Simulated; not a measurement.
# TiO2 with Zr replacing Ti: gradients before and after relaxing the atoms

Start: a supercell of TiO2 (space group C2/m) built from a Materials Project structure (computed, not necessarily an observed phase), with all atoms left at the host's positions.

Space group Cm (No. 8); a = 13.2324, b = 7.5339, c = 12.1563 Å, β = 104.43°.

| site | Wyckoff | site symmetry | x | y | z |
| --- | --- | --- | --- | --- | --- |
| Zr | 2a | m | 0.9558 | 0.0000 | 0.1953 |
| Ti2 | 2a | m | 0.4558 | 0.0000 | 0.1953 |
| Ti3 | 4b | 1 | 0.2058 | 0.7500 | 0.6953 |
| Ti5 | 2a | m | 0.3052 | 0.0000 | 0.9001 |
| Ti6 | 2a | m | 0.8052 | 0.0000 | 0.9001 |
| Ti7 | 4b | 1 | 0.0552 | 0.2500 | 0.4001 |
| Ti9 | 2a | m | 0.0442 | 0.0000 | 0.8047 |
| Ti10 | 2a | m | 0.5442 | 0.0000 | 0.8047 |
| Ti11 | 4b | 1 | 0.7942 | 0.2500 | 0.3047 |
| Ti13 | 2a | m | 0.6948 | 0.0000 | 0.0999 |
| Ti14 | 2a | m | 0.1948 | 0.0000 | 0.0999 |
| Ti15 | 4b | 1 | 0.9448 | 0.7500 | 0.5999 |
| O17 | 2a | m | 0.1558 | 0.0000 | 0.9416 |
| O18 | 2a | m | 0.6558 | 0.0000 | 0.9416 |
| O19 | 4b | 1 | 0.9058 | 0.2500 | 0.4416 |
| O21 | 2a | m | 0.0343 | 0.0000 | 0.3619 |
| O22 | 2a | m | 0.5343 | 0.0000 | 0.3619 |
| O23 | 4b | 1 | 0.2843 | 0.7500 | 0.8619 |
| O25 | 2a | m | 0.9359 | 0.0000 | 0.8672 |
| O26 | 2a | m | 0.4359 | 0.0000 | 0.8672 |
| O27 | 4b | 1 | 0.6859 | 0.2500 | 0.3672 |
| O29 | 2a | m | 0.8442 | 0.0000 | 0.0584 |
| O30 | 2a | m | 0.3442 | 0.0000 | 0.0584 |
| O31 | 4b | 1 | 0.0942 | 0.7500 | 0.5584 |
| O33 | 2a | m | 0.8055 | 0.0000 | 0.2635 |
| O34 | 2a | m | 0.3055 | 0.0000 | 0.2635 |
| O35 | 4b | 1 | 0.0555 | 0.7500 | 0.7635 |
| O37 | 2a | m | 0.0641 | 0.0000 | 0.1328 |
| O38 | 2a | m | 0.5641 | 0.0000 | 0.1328 |
| O39 | 4b | 1 | 0.3141 | 0.7500 | 0.6328 |
| O41 | 2a | m | 0.1945 | 0.0000 | 0.7365 |
| O42 | 2a | m | 0.6945 | 0.0000 | 0.7365 |
| O43 | 4b | 1 | 0.9445 | 0.2500 | 0.2365 |
| O45 | 2a | m | 0.9657 | 0.0000 | 0.6381 |
| O46 | 2a | m | 0.4657 | 0.0000 | 0.6381 |
| O47 | 4b | 1 | 0.7157 | 0.2500 | 0.1381 |

One atom of each set is listed; the run and its k-mesh use a cell of 48 atoms with edges of 7.61, 7.61, 15.58 Å.

Method: Kohn–Sham DFT, PBE, plane waves and PAW, scalar-relativistic, 420 eV cutoff, Γ-centred 3×3×2 k-points, Fermi–Dirac smearing 0.01 eV.

The largest force at the start is 6.0 eV/Å. Relaxing the ions at fixed cell moves them by 0.192 Å at most (atom 37, O) and 0.051 Å rms.

```csv
site,moved (Å),first shell before,first shell after,V_zz before (10²¹ V/m²),η before
Zr,0.033,5 O at 1.78–2.03 Å; also 1 O at 2.34 Å,6 O at 1.94–2.35 Å,3.86,0.58
Ti2,0.025,5 O at 1.78–2.03 Å; also 1 O at 2.34 Å,5 O at 1.77–2.07 Å,0.49,0.64
Ti5,0.013,6 O at 1.86–2.16 Å,6 O at 1.86–2.17 Å,-1.75,0.87
Ti6,0.081,6 O at 1.86–2.16 Å,6 O at 1.84–2.21 Å,1.68,0.88
Ti7,0.049,6 O at 1.86–2.16 Å,6 O at 1.84–2.16 Å,-1.85,0.79
Ti9,0.013,5 O at 1.78–2.03 Å; also 1 O at 2.34 Å,5 O at 1.77–2.04 Å,-0.50,0.58
Ti11,0.032,5 O at 1.78–2.03 Å; also 1 O at 2.34 Å,5 O at 1.77–2.03 Å,-0.51,0.66
Ti13,0.025,6 O at 1.86–2.16 Å,6 O at 1.86–2.20 Å,-1.84,0.90
Ti14,0.066,6 O at 1.86–2.16 Å,6 O at 1.79–2.15 Å,1.60,0.79
Ti15,0.020,6 O at 1.86–2.16 Å,6 O at 1.86–2.16 Å,-1.78,0.85
O17,0.058,3 Ti at 1.86–2.16 Å,3 Ti at 1.89–2.10 Å,1.63,0.04
O21,0.085,"2 Ti at 1.94 Å, 1 Zr at 2.03 Å","2 Ti at 1.95 Å, 1 Zr at 2.15 Å",4.21,0.22
O29,0.120,"2 Ti at 1.86–2.16 Å, 1 Zr at 1.93 Å","2 Ti at 1.84–2.12 Å, 1 Zr at 2.03 Å",0.77,0.00
O33,0.018,"3 Ti at 1.96–2.16 Å, 1 Zr at 2.34 Å","3 Ti at 1.98–2.20 Å, 1 Zr at 2.35 Å",-2.62,0.83
O37,0.192,"1 Zr at 1.78 Å, 1 Ti at 1.87 Å, angle 168°","1 Ti at 1.79 Å, 1 Zr at 1.94 Å, angle 162°",0.94,0.13
O43,0.082,"3 Ti at 1.96–2.34 Å, 1 Zr at 1.96 Å","3 Ti at 1.92–2.35 Å, 1 Zr at 2.05 Å",-1.83,0.24
```

Problem. What are V_zz and η after the relaxation?

Solution. 

```csv
site,V_zz after,η after,change of V_zz
Zr,-1.60,0.91,–
Ti2,-1.93,0.45,–
Ti5,2.15,0.05,–
Ti6,2.30,0.62,–
Ti7,2.29,0.95,–
Ti9,0.88,0.69,–
Ti11,-0.50,0.14,+0.01
Ti13,2.40,0.31,–
Ti14,-2.33,0.66,–
Ti15,-1.80,0.55,-0.02
O17,1.74,0.25,+0.11
O21,3.37,0.24,-0.84
O29,0.98,0.18,+0.21
O33,2.05,0.69,–
O37,0.55,0.64,-0.39
O43,-1.71,0.24,+0.12
```

The largest change of V_zz along a kept axis is on O21, from 4.21 to 3.37. The whole tensor moves most on Zr, by 3.12 along its most changed direction. Small gradients that grow severalfold: Ti2 (0.49 to -1.93). In per cent, |V_zz| changes by 0 to +1 on Ti, -41 to +27 on O (all sites that start above 0.5, bar those whose gradient vanishes or changes sign or whose main axis turns by over 40°). Where |V_zz| stays above 0.1 and the axes keep their order, η moves most on Ti15, from 0.85 to 0.55. On O21, O43, O37, Ti11 V_xx and V_yy change places (or their axes turn by over 50°), so the two values of η hide a larger change. On Zr, O33, Ti7, Ti13, Ti5, Ti6, Ti14, Ti9 and 4 more sites (not all in the table) the largest principal value lies along another axis in the second run, so the two V_zz can't be compared directly. The table leaves out 20 of the 36 sites, with |V_zz| up to 2.96; their tensors move by 0.75 at most along any direction. The statements above cover all sites. The host's own positions weren't relaxed first, so part of the change far from the defect can be the host's relaxation.

The defect repeats with the cell of 48 atoms, so it feels its images: sites between two images don't show the values beside a lone defect, and zeros or small values of η there can come from the images' arrangement. O and Ti carry a gradient in the pure host already, so the values there aren't the defect's effect alone. Without spin–orbit coupling (the program notes it for Zr) the gradients can shift by some per cent, and by up to a factor of two, as the program warns.
Before: The neighbours have not yet relaxed around the defect (largest force 6.0 eV/Å), so the values at and beside it are those of a strained start, not of the defect in a real crystal.
After: The relaxation keeps the site symmetry m of the start, so the impurity can move only within its mirror plane; a start off the site could end lower.

Cost: of two timed runs behind this (inputs of 48 atoms), the shorter took 67 s of wall time and the longer 4.2 min, on 4 threads of Arm Neoverse V2. Launch command: `dft run input.yaml --threads 4 --pin off --max-ram 8192MiB --backend cpu --events-out ev --progress --plain --runs-dir out`. The machines were shared, and the program was a development build.
